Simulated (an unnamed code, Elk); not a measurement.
Sr: levels with and without spin–orbit coupling

```
CELL_PARAMETERS angstrom
-2.40221 2.40221 2.40221
2.40221 -2.40221 2.40221
2.40221 2.40221 -2.40221
ATOMIC_POSITIONS crystal
Sr 0.00000 0.00000 0.00000
```

Structure from Materials Project entry mp-95 (possibly hypothetical), not relaxed further.

Levels of theory: DFT, PBE, all-electron APW+lo, Dirac cores, scalar-relativistic bands (Elk 11.2.3 with local patches); DFT, PBE, all-electron APW+lo, Dirac cores, scalar-relativistic bands with second-variational spin-orbit coupling (Elk 11.2.3 with local patches).

Settings: a Γ-centred 10×10×10 k mesh, Fermi–Dirac smearing of 0.0816 eV, R·Kmax = 8 on the mean sphere radius, lmax = 10, no spin polarisation; local orbitals for empty d or f shells were added to the species files; the unnamed code's LAPW agrees with Elk's plain run of this crystal in finding no gap (where the two part, Elk's levels and gaps are left out).

Levels between -6 and 4 eV, each run counted from its own valence-band top where it has a gap, else its Fermi level. Scalar levels are listed once for both spins; with the coupling every spinor state is counted. Levels near the edges of the range can cross them.

(1) At Γ (0.000, 0.000, 0.000) the scalar-relativistic levels are -3.63, 2.37 (×3), 3.69 (×2). What are they with spin–orbit coupling?

(2) At P (0.250, 0.250, 0.250) the scalar-relativistic levels are 0.34 (×3), 2.90. What are they with spin–orbit coupling?

(3) At H (0.500, -0.500, 0.500) the scalar-relativistic levels are -0.12 (×2), 3.56 (×3). What are they with spin–orbit coupling?

Answers

(1) -3.63 (×2), 2.36 (×4), 2.40 (×2), 3.69 (×4).

(2) 0.29 (×2), 0.37 (×4), 2.90 (×2).

(3) -0.12 (×4), 3.43 (×2), 3.63 (×4).

Wall-clock times: unnamed code, 1.6 s on one thread (processor not recorded). Each time covers all that its run computed. Some hosts were shared with other jobs. The unnamed code was a development build.
